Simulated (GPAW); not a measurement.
The system is Se.

```
Se
1.0
     4.36620    0.00000    0.00000
    -2.18310    3.78124    0.00000
     0.00000    0.00000    4.95360
Se
3
Direct
  0.77460 0.77460 0.00000
  0.00000 0.22540 0.66667
  0.22540 0.00000 0.33333
```

- Program: GPAW 26.7.0
- Task: relaxation of cell and atoms
- Functional: r2SCAN
- Potentials or basis: GPAW PAW data sets (gpaw-data 1.2.1)
- Cutoff: 600 eV
- Basis: pw
- k mesh: 5 × 5 × 4
- Occupations: fermi-dirac, width 0.05 eV
- Spin: no spin polarisation

At the start: pressure 1.3 GPa; volume 27.26 Å³/atom.

**Question.** How do energy, volume and symmetry change on relaxing?

**Answer.** Over 13 steps the energy falls by 5.1 meV/atom and the volume is 29.04 Å³/atom (+6.5 %); space group P3_121 (No. 152, to 0.05 Å).

The path:
```csv
step,energy change (eV),largest force (eV/Å),pressure (GPa),volume (Å³)
1,0.0000,0.0571,1.28,81.78
2,-0.0022,0.0114,1.03,82.04
3,-0.0065,0.1284,0.19,83.05
4,-0.0074,0.1376,0.06,83.35
5,-0.0108,0.1047,-0.20,84.56
6,-0.0119,0.0430,-0.10,84.95
7,-0.0121,0.0009,0.04,84.96
8,-0.0123,0.0131,0.11,84.93
9,-0.0126,0.0344,0.22,84.95
10,-0.0133,0.0546,0.33,85.17
11,-0.0142,0.0613,0.36,85.79
12,-0.0151,0.0385,0.23,86.61
13,-0.0154,0.0096,0.06,87.13
```

Final structure:
```yaml
crystal:
  lattice:
    - [4.49123, -0.00001, 0.00000]
    - [-2.24562, 3.88951, 0.00000]
    - [0.00000, 0.00000, 4.98755]
  atoms:
    - { symbol: Se, position: [0.78208, 0.78208, 0.00000] }
    - { symbol: Se, position: [0.00000, 0.21792, 0.66667] }
    - { symbol: Se, position: [0.21792, 0.00000, 0.33333] }
```

Caveat: the real-space grid changes only in steps as the cell moves; the PAW data sets were made with another functional, which shifts forces and pressure a little.

Run time: the r2SCAN cell relaxation behind this (3 atoms in its input) took 25 min of wall time on one thread of Intel Xeon at 2.6 GHz (Ice Lake). The host was shared with other jobs, which can slow a run.
